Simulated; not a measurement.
**What is wrong with this input? (SnAu5)**

Intended: SnAu5, PBEsol, plane waves and PAW. The input:

```yaml
crystal:
  lattice:
    - [1.3472844866, 0.777855061, 2.5282330776]
    - [-1.3472844866, 0.777855061, 2.5282330776]
    - [0.0, -1.5557101221, 2.5282330776]
  atoms:
    - { symbol: Sn, position: [0.0, 0.0, 0.0] }
    - { symbol: Au, position: [0.6693, 0.6693, 0.6693] }
    - { symbol: Au, position: [0.3307, 0.3307, 0.3307] }
    - { symbol: Au, position: [0.5, 0.17365, 0.82635] }
    - { symbol: Au, position: [0.82635, 0.5, 0.17365] }
    - { symbol: Au, position: [0.17365, 0.82635, 0.5] }
basis:
  ecutwfc: 420
kpoints:
  mp_grid: { grid: [12, 12, 12] }
hamiltonian:
  xc: pbesol
scf:
  occupations: { method: gaussian, width: 0.1 }
  max_iter: 78
output:
  forces: true
  stress: true
  eigenvalues: true
```

Command:

```bash
dft run input.yaml --threads 1 --pin off --max-ram 2560MiB --backend cpu --events-out ev --progress --plain --runs-dir out
```

The program printed (HF is the Harris–Foulkes energy, dr2 the density residual in eV):

```text
Pseudopotential: Sn, paw, valence charge 14, recommended cutoff 420 eV (normal)
Pseudopotential: Au, paw, valence charge 19, recommended cutoff 420 eV (normal)
Crystal: 6 atoms, lattice volume = 15.897 Å³
Basis set: ecut = 420 eV, 297 PW (Γ), exchange–correlation on 40×40×40 points (8 copies of the dense FFT grid, shifted against one another)
Bands: 66, of which v1, the nominal top of the filled ones, is band 55 counted from 1 (54 counted from 0)
Symmetry: 6 space group operations
Space group: R32 (ITA 155), of the structure as read, at distance tolerance 2.5e-5 Å
k-points: 189 of 1728 (time reversal used)
PAW frozen core: Sn, regenerated for the run's functional, and the local potential with it (the file was generated under x = pbe(κ = 0.804, μ = 0.2195), c = pbe(β = 0.0667))
PAW frozen core: Au, regenerated for the run's functional, and the local potential with it (the file was generated under x = pbe(κ = 0.804, μ = 0.2195), c = pbe(β = 0.0667))
Initial density: superposition of atomic densities, corrected by the library's trained network
SCF iter   1: HF=-72911.173168 eV  Δρ=1.10e1  dr2=8.22e3
SCF iter   2: HF=-70886.828156 eV  Δρ=5.03e0  dr2=3.05e3
SCF iter   3: HF=-69723.932824 eV  Δρ=1.36e0  dr2=2.71e2
SCF iter   4: HF=-69642.987011 eV  Δρ=2.20e-1  dr2=2.64e0
   ...
SCF iter   8: HF=-69638.554163 eV  Δρ=4.80e-4  dr2=1.62e-5
SCF iter   9: HF=-69638.554239 eV  Δρ=1.45e-4  dr2=1.17e-6
SCF iter  10: F=-69638.554239 eV  HF=-69638.554239 eV  Δρ=2.56e-5  dr2=4.94e-8
Error: refused after 10 iterations: one_centre_occupation = 2.30e0 (threshold 2.00e0); read on the Au atom at site 5 (counted from 0), in its partial waves of l = 1. The loop had accepted its state. The figure is how many electrons the atom's PAW partial-wave expansion lays in one spin orbital inside its sphere …
```

Task: What is the cause?
A. A cutoff meant in rydberg typed as eV
B. Two atoms' positions swapped
C. An unconverged density accepted at the iteration limit
D. Lattice vectors converted from bohr twice
E. Spin-orbit coupling without non-collinear spin

Result: D. Every length is 0.529 of its true value, so the cell is crushed to 15 % of its volume. The cure is the vectors in angstrom.

Fix (which also takes the iteration limit of the reference run):

```diff
 crystal:
   lattice:
-    - [1.3472844866, 0.777855061, 2.5282330776]
-    - [-1.3472844866, 0.777855061, 2.5282330776]
-    - [0.0, -1.5557101221, 2.5282330776]
+    - [2.5459997064, 1.4699336158, 4.77767]
+    - [-2.5459997064, 1.4699336158, 4.77767]
+    - [0.0, -2.9398672317, 4.77767]
 scf:
-  max_iter: 78
```

The mended run converges, with a largest force of 0.079 eV/Å, no gap.

Time of the mended run: 3.7 min on 1 thread of AMD EPYC 7R43 64-Core Processor (Zen 3), with other jobs on the host, peak memory 1.1 GiB.